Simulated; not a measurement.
**187Re NMR of the central transition in ReH4NO4**

Cell: an entry of the Crystallography Open Database (COD; perhaps a calculated or model structure) whose atoms were relaxed with PBE, the cell held.

Space group I4_1/a:1 (No. 88); a = 6.0009, c = 12.4466 Å.

| site | Wyckoff | site symmetry | x | y | z |
| --- | --- | --- | --- | --- | --- |
| Re | 4b | -4.. | 0.5000 | 0.0000 | 0.2500 |
| H | 16f | 1 | 0.9549 | 0.3684 | 0.2993 |
| N | 4a | -4.. | 0.0000 | 0.5000 | 0.2500 |
| O | 16f | 1 | 0.7056 | 0.1194 | 0.1698 |

One atom of each set is listed; the run and its k-mesh use a cell of 20 atoms with edges of 7.53, 7.53, 7.53 Å.

Method: Kohn–Sham DFT, PBE, plane waves and PAW, scalar-relativistic, 420 eV cutoff, Γ-centred 5×5×5 k-points, Fermi–Dirac smearing 0.02 eV.

187Re has I = 5/2 and Q = 2070 mb (Pyykkö 2018); at 23.5 T its Larmor frequency is ν₀ = 230.7 MHz (from the bare nuclear moment; shielding lowers the observed one by a per cent or two). Only the quadrupole interaction is simulated: positions count from each site's isotropic chemical shift, and shift anisotropy, dipolar and J coupling are left out.

(1) Simulate the second-order pattern (static powder, Gaussian broadening 10 kHz) of site Re (4 O at 1.74 Å).

## Answers

(1) The calculation gives C_Q = 36.6 MHz and η = 0.00, so ν_Q = 5.49 MHz and the centre of gravity lies at -151 ppm (-34.8 kHz).

```tsv
offset (kHz)	height
-127.4	2
-120.8	37
-114.2	100
-107.6	86
-101.1	61
-94.5	50
-87.9	44
-81.3	40
-74.7	37
-68.2	36
-61.6	34
-55.0	33
-48.4	32
-41.9	31
-35.3	30
-28.7	30
-22.1	30
-15.5	30
-9.0	30
-2.4	28
4.2	24
10.8	24
17.4	25
23.9	27
30.5	28
37.1	31
43.7	35
50.2	43
56.8	61
63.4	71
70.0	26
76.6	2
```

An axis of threefold or higher order runs through Re, so V_zz lies along it and η is zero.

Spin–orbit coupling is left out, which by the program's warning shifts gradients at and beside heavy atoms such as Re by some per cent, and by up to a factor of two.

Run time: the run behind this (20 atoms in its input) took 60 s of wall time on one thread of Arm Neoverse V2. Launch command: `dft run input.yaml --threads 1 --pin off --max-ram 2560MiB --backend cpu --events-out ev --progress --plain --runs-dir out`. The host was shared with other jobs. The program was a development build.
